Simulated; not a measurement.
LaNi2P2, 5 atoms in the cell. Symmetry: I4/mmm, No. 139, tetragonal system. The conventional cell has a = 4.007 Å, b = 4.007 Å, c = 9.632 Å, α = 90.00°, β = 90.00°, γ = 90.00°. La (site symmetry 4/mmm) has 8 P at 3.07 Å and 8 Ni at 3.13 Å as nearest neighbours. Around Ni (site symmetry -4m2) lie 4 P at 2.34 Å. P (site symmetry 4mm) has 4 Ni at 2.34 Å and 1 P at 2.39 Å as nearest neighbours. 

* Program: an electronic-structure code
* Task: relaxation of cell and atoms
* Functional: PBEsol
* Potentials or basis: built-in PAW
* Cutoff: 420 eV (not typed: the program's choice for these potentials)
* k mesh: 9 × 9 × 9
* Occupations: fermi-dirac, width 0.05 eV
* Spin: collinear spin, ferromagnetic start
* Starting moments: [0.0, 1.0, 1.0, 0.0, 0.0] μB

Potentials or basis: built-in PAW.

The run is started by

```sh
$ dft run input.yaml --threads 2 --pin off --max-ram 5632MiB --backend cpu --events-out ev --progress --plain --runs-dir out
```

Hardware: 2 threads of AMD EPYC 7R13 Processor (Zen 3) (shared host).

Q: How long does it take, and how much memory?

A: It took 90 s on 2 threads of AMD EPYC 7R13 Processor (Zen 3), on a shared host, peak memory 0.68 GiB. Counts: scf iterations 63, plane waves 1459, k points 75, bands 36, ion steps 7.
